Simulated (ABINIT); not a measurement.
CuPt:

```xyz
2
Lattice="1.3623 0.7865 4.2445 -1.3623 0.7865 4.2445 0.0000 -1.5730 4.2445" Properties=species:S:1:pos:R:3 pbc="T T T"
Pt    0.0000    0.0000    6.3667
Cu    0.0000    0.0000    0.0000
```

The cell comes from a database or a generator and needn't be the stable form of this composition.

- Program: ABINIT 10.8.3 (patched build)
- Task: single point
- Functional: PBE
- Potentials or basis: JTH PAW PBE v2.0
- Cutoff: 707 eV
- k mesh: 11 × 11 × 11
- Occupations: fermi-dirac, width 0.05 eV
- Spin: no spin polarisation

On this cell: pressure 5.9 GPa; largest force under 0.003 eV/Å; band gap on the k mesh none (metal or under the smearing width).

The same run follows on a disturbed copy (atoms moved at random, drawn with an rms of 0.05 Å):

```
Pt Cu
1.0
     1.36230    0.78652    4.24445
    -1.36230    0.78652    4.24445
     0.00000   -1.57305    4.24445
Pt Cu
1 1
Direct
  0.50287 0.50280 0.48886
  0.99536 0.98498 0.01210
```

**Question.** What changes?

**Answer.** The energy (extrapolated to zero smearing) moves by +2.2 meV/atom; pressure 6.0 GPa; largest force 0.170 eV/Å; band gap on the k mesh none (metal or under the smearing width).

Forces in eV/Å, atoms in the order of the input:
```
Pt   0.033 -0.135 -0.098
Cu  -0.033  0.135  0.098
```

Stress tensor (GPa, compression positive):
```
5.96 0.01 0.05
0.01 6.01 0.15
0.05 0.15 6.11
```

Cost: of two timed runs behind this (PBE single point; inputs of 2 atoms), the shorter needed 4.8 min of wall time and the longer 23 min, on one thread of Intel Xeon Platinum 8375C (Ice Lake). Launch command: `abinit run.abi > log 2>&1`. The hosts were shared, so the times are rough.
